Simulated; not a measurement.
**InTe: LAPW beside PAW**

Does the method matter for InTe? The same cell, functional and mesh are run with full-potential LAPW, frozen-core PAW and datasets made for this crystal.

Method: DFT PBEsol, scalar-relativistic.

### 1 The system as given

It takes space group Fm-3m (No. 225, cubic). Conventional cell: a = 5.770 Å, b = 5.770 Å, c = 5.770 Å, α = 90.00°, β = 90.00°, γ = 90.00°. In (site symmetry m-3m) is surrounded by 6 Te at 2.88 Å. Te (site symmetry m-3m) is surrounded by 6 In at 2.88 Å.

Structure file:

```cif
data_structure
_symmetry_space_group_name_H-M 'P 1'
_symmetry_Int_Tables_number 1
_cell_length_a 4.0800
_cell_length_b 4.0800
_cell_length_c 4.0800
_cell_angle_alpha 60.000
_cell_angle_beta 60.000
_cell_angle_gamma 60.000
_cell_volume 48.03
loop_
_atom_site_label
_atom_site_type_symbol
_atom_site_fract_x
_atom_site_fract_y
_atom_site_fract_z
_atom_site_occupancy
In1 In 0.00000 0.00000 0.00000 1
Te1 Te 0.50000 0.50000 0.50000 1
```

The cell comes from a crystallographic database entry that wasn't checked; take it as a given geometry, which may be far from equilibrium.

Atoms are numbered in the order of the input: In1, Te2.

### 2 Full-potential LAPW

The input, input.yaml:

```yaml
crystal:
  lattice:
    - [0.0, 2.885, 2.885]
    - [2.885, 0.0, 2.885]
    - [2.885, 2.885, 0.0]
  atoms:
    - { symbol: In, position: [0.0, 0.0, 0.0] }
    - { symbol: Te, position: [0.5, 0.5, 0.5] }
kpoints:
  mp_grid: { grid: [10, 10, 10] }
  band_path:
    path:
      - [0.0, 0.0, 0.0]
      - [0.5, 0.0, 0.5]
      - [0.625, 0.25, 0.625]
      - [0.375, 0.375, 0.75]
      - [0.0, 0.0, 0.0]
      - [0.5, 0.5, 0.5]
      - [0.5, 0.25, 0.75]
      - [0.5, 0.0, 0.5]
    npoints: 14
scf:
  occupations: { method: fermi_dirac, width: 0.03 }
hamiltonian:
  xc: pbesol
  pseudopotentials: { kind: all_electron, lapw: { basis_error: 0.0005 } }
output:
  forces: true
  stress: true
  eigenvalues: true
  populations: true
  dos: { projected: true, de: 0.2, e_range: [-14, 8] }
```

Command:

```console
$ dft run input.yaml --threads 1 --pin off --max-ram 3072MiB --backend cpu --events-out ev --progress --plain --runs-dir out
```

Log, cut to the lines that bear on the results:

```text
In: projections on atomic orbitals take those of the free atom 1s2 2s2 2p6 3s2 3p6 3d10 4s2 4p6 4d10 5s2 5p1, of charge +0.00 (hamiltonian.pseudopotentials.projection_atoms)
Te: projections on atomic orbitals take those of the free atom 1s2 2s2 2p6 3s2 3p6 3d10 4s2 4p6 4d10 5s2 5p4, of charge +0.00 (hamiltonian.pseudopotentials.projection_atoms)
LAPW: plane waves up to 8.169 Å⁻¹, error target 5.0e-4 eV per atom; small_component_spin mean_spin; In in spheres of 1.454 Å, 21 of its electrons in bands, Dirac shells []; Te in spheres of 1.431 Å, 24 of its electrons in bands, Dirac shells []
[...]
Pseudopotentials: kind: all_electron
Pseudopotential: In, LAPW, valence charge 21, Koelling and Harmon's equation, gaussian nucleus
Pseudopotential: Te, LAPW, valence charge 24, Koelling and Harmon's equation, gaussian nucleus
Functional definition: PBEsol
[...]
Crystal: 2 atoms, lattice volume = 48.025 Å³
Basis set: ecut = 254.2655393738241 eV, 459 PW (Γ), exchange–correlation at level 2
Bands: 27, of which v1, the nominal top of the filled ones, is band 23 counted from 1 (22 counted from 0)
Symmetry: 48 space group operations
Space group: Fm-3m (ITA 225), of the structure as read, at distance tolerance 3.6e-5 Å
k-points: 47 of 1000
[...]
SCF iter   1: F=—  HF=-344779.737218 eV  |F-HF|=—  |Δ(HF+E_count)|=         —  Δρ=1.38e-2  dr2=1.26e-1  ethr=2.79e-4  ⟨swp⟩=3.0  Hψ=8383  notcnv=0
[...]
SCF iter   7: F=-344779.678174 eV  HF=-344779.678174 eV  |F-HF|=3.03e-9  |Δ(HF+E_count)|=   3.21e-8  Δρ=2.43e-6  dr2=1.66e-9  ethr=5.57e-11  ⟨swp⟩=2.8  Hψ=3765  notcnv=0
[...]
NSCF: frozen V_eff on 99 k-points
SCF converged after 7 iterations
Free energy (F): -344779.678174 eV
[...]
E sigma→0 (E₀):  -344779.677769 eV
Entropy (-TS):   -0.000810 eV (-0.405 meV/atom)
Fermi energy:    16.529891 eV
[...]
--- Forces (eV/Å), atoms counted from 1 ---
  atom   1  In     0.00000000    -0.00000000    -0.00000000
  atom   2  Te     0.00000000    -0.00000000    -0.00000000
[...]
--- Stress (GPa, compression-positive) ---
       15.615275       0.000000       0.000000
        0.000000      15.615275      -0.000000
        0.000000      -0.000000      15.615275
  P = ⅓ Tr σ = 15.6153 GPa (156.153 kbar)
--- Band table (eV; the first three rows and the last of 47) ---
  k-point 0: bands = ["-143.5680", "-99.4479", "-93.6774", "-93.6774", "-93.6774", "-57.9785", "-57.9785", "-57.9785", "-21.1531", "-21.1531", "-21.1417", "-21.1417", "-21.1417", "1.2448", "1.2448", "1.2856", "1.2856", "1.2856", "2.0936", "14.2860", "14.2860", "14.2860", "15.0742", [...]
--- Löwdin populations: 2 sites ---
  site symbol       q [e]
     0     In     49.2094
     1     Te     51.7343
  spilling = 0.000557 (of n_electrons = 101.000000)
```

It took 25 s on 1 thread of Arm Neoverse V2, shared host; peak memory 0.39 GiB.

Result: pressure 15.62 GPa; no gap.

Levels at the path's labelled points, in eV from the Fermi level:

```csv
point,band 20,band 21,band 22,band 23,band 24,band 25,band 26
Γ,-2.24,-2.24,-2.24,-1.46,5.15,5.15,5.15
X,-6.98,-4.48,-4.43,-4.43,1.81,7.80,7.80
U,-7.05,-6.42,-3.74,-1.87,3.67,5.15,6.33
K,-7.05,-6.42,-3.74,-1.87,3.67,5.15,6.33
Γ,-2.24,-2.24,-2.24,-1.46,5.15,5.15,5.15
L,-8.60,-1.82,-1.82,0.68,1.41,1.41,2.69
W,-6.66,-5.93,-5.93,0.51,2.45,4.98,4.98
X,-6.98,-4.48,-4.43,-4.43,1.81,7.80,7.80
```

States per cell in windows of 1 eV (zero at the Fermi level; grid of 0.20 eV, so sharp peaks spill over the borders):

```csv
from,to,total,Te 5p,In 5p,In 5s
-10,-9,0.00,0.00,0.00,0.00
-9,-8,0.13,0.07,0.00,0.05
-8,-7,0.91,0.44,0.05,0.36
-7,-6,0.73,0.36,0.10,0.20
-6,-5,0.74,0.40,0.18,0.11
-5,-4,1.06,0.65,0.29,0.08
-4,-3,1.17,0.78,0.28,0.06
-3,-2,1.19,0.87,0.20,0.07
-2,-1,0.53,0.29,0.09,0.11
-1,0,0.57,0.17,0.16,0.20
0,1,0.84,0.22,0.27,0.25
1,2,0.40,0.06,0.22,0.04
2,3,1.48,0.15,0.78,0.05
3,4,1.23,0.20,0.49,0.07
4,5,1.45,0.28,0.57,0.07
```

### 3 Frozen-core PAW

Edit input.yaml of step 2 so:

```diff
@@ -25,3 +25,3 @@
   xc: pbesol
-  pseudopotentials: { kind: all_electron, lapw: { basis_error: 0.0005 } }
+  pseudopotentials: { kind: paw }
 output:
@@ -30,3 +30,9 @@
   eigenvalues: true
+  efg: { contact_densities: true }
   populations: true
+  bader: true
   dos: { projected: true, de: 0.2, e_range: [-14, 8] }
+  write_density: true
+  write_potential: true
+  elf: true
+  volumetric_format: npy
```

Command:

```console
$ dft run input.yaml --threads 1 --pin off --max-ram 3072MiB --backend cpu --events-out ev --progress --plain --runs-dir out
```

Log:

```text
In, Te: output.efg is read without spin–orbit coupling, which moves field gradients at and beside such atoms by some per cent and up to a factor of two; PAW files take it under magnetization.noncollinear and magnetization.spin_orbit
Engine: dft
Pseudopotentials: kind: paw
Pseudopotential: In, paw, valence charge 13, recommended cutoff 420 eV (normal)
Pseudopotential: Te, paw, valence charge 16, recommended cutoff 420 eV (normal)
[... 1 set-up line as earlier in the session ...]
  exchange = pbesol_x
  correlation = pbesol_c
Crystal: 2 atoms, lattice volume = 48.025 Å³
Basis set: ecut = 420 eV, 941 PW (Γ), exchange–correlation on 60×60×60 points (8 copies of the dense FFT grid, shifted against one another)
Bands: 19, of which v1, the nominal top of the filled ones, is band 15 counted from 1 (14 counted from 0)
[... 2 set-up lines as earlier in the session ...]
k-points: 47 of 1000
Non-local potential: In, projectors of the file, l = 0: 2, l = 1: 2, l = 2: 2, l = 3: 2
Non-local potential: Te, projectors of the file, l = 0: 2, l = 1: 2, l = 2: 2, l = 3: 2
PAW form: soft (Blöchl's): semilocal exchange-correlation on the pseudo side does not see the compensation charge
PAW frozen core: In, regenerated for the run's functional, and the local potential with it (the file was generated under x = pbe(κ = 0.804, μ = 0.2195149727645171), c = pbe(β = 0.06672455060314922))
PAW frozen core: Te, regenerated for the run's functional, and the local potential with it (the file was generated under x = pbe(κ = 0.804, μ = 0.2195149727645171), c = pbe(β = 0.06672455060314922))
PAW one-centre angular grid: In, 590 points (default); XC on 64 Gauss nodes
PAW one-centre angular grid: Te, 590 points (default); XC on 64 Gauss nodes
Initial density: superposition of atomic densities (neutral atoms: chi_scale 0, normalization atom), corrected by the library's trained network
Initial wavefunctions: pseudopotential atomic-orbital guess
Functional: x = pbesol(κ = 0.804, μ = 0.12345679012345678), c = pbesol(β = 0.046)
SCF iter   1: F=—  HF=-12427.097261 eV  |F-HF|=—  |Δ(HF+E_count)|=         —  Δρ=2.94e-3  dr2=3.84e-3  ethr=1.77e-3  ⟨swp⟩=6.1  Hψ=4599  notcnv=0
preconditioner: auto → none  [insulator: Δε(μ)=0.174 eV  Ē_g=15.156 eV  σ=0.030 eV  W_gap=0.81  n_scr=14 (ndim 8)  ℏωp=23.4 eV  f_vac=0.000  D(μ)=0.26/eV (n_scr^D=0)  ε∞_Penn≈3.4]
SCF iter   2: F=—  HF=-12427.093441 eV  |F-HF|=—  |Δ(HF+E_count)|=   3.82e-3  Δρ=1.03e-3  dr2=4.03e-4  ethr=1.32e-5  ⟨swp⟩=2.0  Hψ=1922  notcnv=0  defer=5
SCF iter   3: F=—  HF=-12427.093441 eV  |F-HF|=—  |Δ(HF+E_count)|=   1.32e-7  Δρ=3.31e-4  dr2=4.74e-5  ethr=1.39e-6  ⟨swp⟩=2.0  Hψ=1570  notcnv=0  defer=5
SCF iter   4: F=—  HF=-12427.093432 eV  |F-HF|=—  |Δ(HF+E_count)|=   9.52e-6  Δρ=1.41e-4  dr2=5.14e-6  ethr=1.63e-7  ⟨swp⟩=2.0  Hψ=1570  notcnv=0  defer=5
SCF iter   5: F=—  HF=-12427.093435 eV  |F-HF|=—  |Δ(HF+E_count)|=   2.99e-6  Δρ=4.08e-5  dr2=4.78e-7  ethr=1.77e-8  ⟨swp⟩=2.1  Hψ=1298  notcnv=0  defer=5
SCF iter   6: F=-12427.093435 eV  HF=-12427.093435 eV  |F-HF|=5.43e-8  |Δ(HF+E_count)|=   2.60e-8  Δρ=1.29e-5  dr2=5.44e-8  ethr=3.45e-10  ⟨swp⟩=10.2  Hψ=6756  notcnv=0
SCF 1 converged in 6 iterations: F = -12427.093435 eV  dr2 = 5.44e-8
NSCF: frozen V_eff on 99 k-points
SCF converged after 6 iterations
Free energy (F): -12427.093435 eV
Harris-Foulkes:  -12427.093435 eV  (|F-HF|=5.43e-8)
Internal energy: -12427.092625 eV  (E = F + TS)
E sigma→0 (E₀):  -12427.093030 eV
Entropy (-TS):   -0.000810 eV (-0.405 meV/atom)
Fermi energy:    13.317759 eV
--- Per-component energies (eV) ---
  E_band       = -198.910454
  E_kinetic    = 429.682764
  E_local      = -2026.259689  (includes V_loc(G=0)·N_el)
  E_nonlocal   = 60.849706
  E_hartree    = 1113.362204
  E_xc         = -340.693768
  E_vxc        = -209.005211  (∫ρ·V_xc dr)
  E_paw        = -8667.552548  (= ΣΔE_a)
  E_vpaw       = -680.916517  (= ΣTr[D̂ρ^β])
  E_aug_tail   = -0.000138  (compensation charges beyond the density's cutoff)
  E_ewald      = -2997.091876
  E_core_change = 0.610718  (= ΣΔE_core)
  E_smearing   = -0.000810  (= −TS)
  E_closure    = 0.000000  (closes the sum)
  Σ components = -12427.093435   (vs F -12427.093435, Δ=0.00e0)
--- Forces (eV/Å), atoms counted from 1 ---
  atom   1  In    -0.00000000    -0.00000000    -0.00000000
  atom   2  Te     0.00000000    -0.00000000    -0.00000000
  max |Σ_I F_I| component: 3.46e-29 eV/Å
--- Stress (GPa, compression-positive) ---
       15.597256      -0.000000       0.000000
        0.000000      15.597256       0.000000
       -0.000000      -0.000000      15.597256
  P = ⅓ Tr σ = 15.5973 GPa (155.973 kbar)
--- PAW observables at the nuclei: V_zz in 10²¹ V/m², potentials from the cell's mean, atoms counted from 1 ---
  atom   1  In V_zz =    +0.000000   η = 0.0000   by run symmetry: forbidden
            electrostatic potential = -7942.725450 V   contact ρ = 1131406.989450 e/Å³
  atom   2  Te V_zz =    -0.000000   η = 0.0000   by run symmetry: forbidden
            electrostatic potential = -8652.500741 V   contact ρ = 1466658.084479 e/Å³
--- Band table (eV; the first three rows and the last of 47) ---
  k-point 0: bands = ["-24.3662", "-24.3662", "-24.3552", "-24.3552", "-24.3552", "-1.9621", "-1.9621", "-1.9215", "-1.9215", "-1.9215", "-1.1188", "11.0739", "11.0739", "11.0739", "11.8616", "18.4695", "18.4695", "18.4695", "18.8350"]
  k-point 1: bands = ["-24.3661", "-24.3661", "-24.3551", "-24.3549", "-24.3549", "-1.9688", "-1.9688", "-1.9225", "-1.9172", "-1.9172", "-1.0057", "9.6853", "11.0950", "11.0950", "13.0527", "17.6071", "17.9566", "17.9566", "18.7543"]
  k-point 2: bands = ["-24.3658", "-24.3658", "-24.3547", "-24.3543", "-24.3543", "-1.9884", "-1.9884", "-1.9262", "-1.9037", "-1.9037", "-0.6759", "7.9787", "11.1645", "11.1645", "14.0096", "16.7824", "16.7824", "16.8813", "18.7150"]
  k-point 46: bands = ["-24.3668", "-24.3643", "-24.3544", "-24.3526", "-24.3505", "-2.3186", "-1.9822", "-1.9249", "-1.8851", "-1.8343", "1.7883", "6.7488", "7.0316", "7.7722", "13.1133", "16.5439", "17.3127", "19.3648", "22.0315"]
--- Löwdin populations: 2 sites ---
  site symbol       q [e]
     0     In     13.1796
     1     Te     15.7583
  spilling = 0.002142 (of n_electrons = 29.000000)
--- Bader charges: 2 sites ---
  site symbol  charge [e]  shift [e]
     0     In      0.5338     0.0002
     1     Te     -0.5338     0.0002
  estimated error of the sums over rays = 2.8e-4 e
```

Wall time 14 s (1 thread of Arm Neoverse V2, shared host); peak memory 0.4 GiB.

In short: pressure 15.60 GPa; no gap.

```csv
atom,Bader charge (e),basin volume (Å³)
In1,+0.53,19.31
Te2,-0.53,28.71
```

The fields are shown in the conventional cell of this run's space group, carried over from its grid by interpolation.

Density in a lattice plane of the grid's cell (edges 5.77 and 5.77 Å, at 0.000 of the third edge), which holds In and Te.

Ten even steps from '0' (0.09 e/Å³) to '9' (16.34 e/Å³):
```
542000000026752000000024
210000000002220000000001
000000000000000000000000
000000000000000000000000
000000000000000000000000
000000000000000000000000
000000000000000000000000
220000000001210000000002
762000000024542000000025
984100000136763100000148
752000000024542000000026
220000000001210000000002
000000000000000000000000
000000000000000000000000
000000000000000000000000
000000000000000000000000
000000000000000000000000
210000000002220000000001
542000000025762000000024
763100000148984100000136
```
Columns run along the first of these edges and rows up along the second, over one cell in 24 and 20 even steps from the bottom left corner. Atoms in the plane (fractional): In at (0.00, 0.00), In at (0.50, 0.50), Te at (0.00, 0.50), Te at (0.50, 0.00).

ELF in the same plane.

Ten even steps from '0' (0.00) to '9' (0.61):
```
001444798630003689744410
124434699864346899643442
444333479988788997433344
444432247999999974223444
877642124677877642124677
999974223444444432247999
788997433344444333479988
346899643442124434699864
003689744410001444798630
301689844310001344898610
003689744410001444798630
346899643442124434699864
788997433344444333479988
999974223444444432247999
877642124677877642124677
444432247999999974223444
444333479988788997433344
124434699864346899643442
001444798630003689744410
001344898610301689844310
```
Columns run along the first of these edges and rows up along the second, over one cell in 24 and 20 even steps from the bottom left corner. Atoms in the plane (fractional): In at (0.00, 0.00), In at (0.50, 0.50), Te at (0.00, 0.50), Te at (0.50, 0.00).

Both are smooth fields of the valence electrons: close to the nuclei they are not physical.

Maxima of ELF outside the ion cores: 0.61 on the Te–In line, 1.2 Å from Te.

### 4 Datasets made for this crystal

Edit input.yaml of step 3 so:

```diff
@@ -20,3 +20,3 @@
       - [0.5, 0.0, 0.5]
-    npoints: 14
+    npoints: 8
 scf:
@@ -25,3 +25,3 @@
   xc: pbesol
-  pseudopotentials: { kind: paw }
+  pseudopotentials: { kind: all_electron, datasets: crystal }
 output:
@@ -31,8 +31 @@
   efg: { contact_densities: true }
-  populations: true
-  bader: true
-  dos: { projected: true, de: 0.2, e_range: [-14, 8] }
-  write_density: true
-  write_potential: true
-  elf: true
-  volumetric_format: npy
```

Command:

```console
$ dft run input.yaml --threads 1 --pin off --max-ram 3072MiB --backend cpu --events-out ev --progress --plain --runs-dir out
```

Log, cut to the lines that bear on the results:

```text
[...]
In, Te: output.efg is read without spin–orbit coupling, which moves field gradients at and beside such atoms by some per cent and up to a factor of two; PAW files take it under magnetization.noncollinear and magnetization.spin_orbit
[...]
[... 1 set-up line as earlier in the session ...]
Pseudopotential: In, paw, valence charge 21, recommended cutoff 260 eV (normal), Koelling and Harmon's equation, gaussian nucleus
Pseudopotential: Te, paw, valence charge 16, recommended cutoff 260 eV (normal), Koelling and Harmon's equation, gaussian nucleus
[... 1 set-up line as earlier in the session ...]
[...]
Crystal: 2 atoms, lattice volume = 48.025 Å³
Basis set: ecut = 260 eV, 459 PW (Γ), exchange–correlation on 48×48×48 points (8 copies of the dense FFT grid, shifted against one another)
Bands: 14, of which v1, the nominal top of the filled ones, is band 10 counted from 1 (9 counted from 0)
[...]
  atom   1  In    -0.00000000     0.00000000     0.00000000
  atom   2  Te     0.00000000    -0.00000000    -0.00000000
[...]
--- Stress (GPa, compression-positive) ---
       15.614664       0.000000      -0.000000
        0.000000      15.614664      -0.000000
        0.000000       0.000000      15.614664
  P = ⅓ Tr σ = 15.6147 GPa (156.147 kbar)
  It holds what live shells' own plane waves past their cutoff add
--- PAW observables at the nuclei: V_zz in 10²¹ V/m², potentials from the cell's mean, atoms counted from 1 ---
  atom   1  In V_zz =    -0.000000   η = 0.0000   by run symmetry: forbidden
            electrostatic potential = -7940.728987 V   contact ρ = 1131337.029483 e/Å³
  atom   2  Te V_zz =    +0.000000   η = 0.0000   by run symmetry: forbidden
            electrostatic potential = -8650.482421 V   contact ρ = 1466483.903414 e/Å³
--- Band table (eV; the first three rows and the last of 47) ---
  k-point 0: bands = ["1.2447", "1.2447", "1.2857", "1.2857", "1.2857", "2.0936", "14.2860", "14.2860", "14.2860", "15.0742", "21.6803", "21.6803"]
[...]
```

Run time: 13 s. Hardware: 1 thread of Arm Neoverse V2, shared host; peak memory 0.48 GiB.

Read from it: pressure 15.61 GPa; no gap.

```csv
atom,contact density (e/Å³)
In1,1131337
Te2,1466484
```

### 5 The methods compared

| method | pressure (GPa) | SCF cycles, all passes |
| --- | --- | --- |
| LAPW | 15.62 | 7 |
| PAW | 15.60 | 6 |
| crystal datasets | 15.61 | 8 |

### 6 Results

| quantity | value |
| --- | --- |
| pressure | LAPW 15.62, PAW 15.60, crystal datasets 15.61 GPa |
| gap (LAPW) | none |
| Bader charges (PAW) | In1 +0.53, Te2 -0.53 e |
| highest ELF (PAW) | 0.61, 1.19 Å from Te |

**Reading.** The pressure of 15.6 GPa pushes the cell to expand, with the atoms held in place. The count of 45 electrons in bands leaves a band partly filled, so there is no gap. In 5s carries the largest share, 35 %, of the projected states within 0.3 eV of the Fermi level. The projection holds only the free atom's occupied shells (In 5s, In 5p, Te 5s, Te 5p in this range). In pressure, PAW differs from LAPW by -0.02 GPa. LAPW took about 1.8 times as long as PAW (25 s against 14 s, on a shared host and with the outputs that each input asks for). Spin-orbit coupling is left out, though the cell holds Te; in elements this heavy it can shift bands and gaps by tenths of an eV.
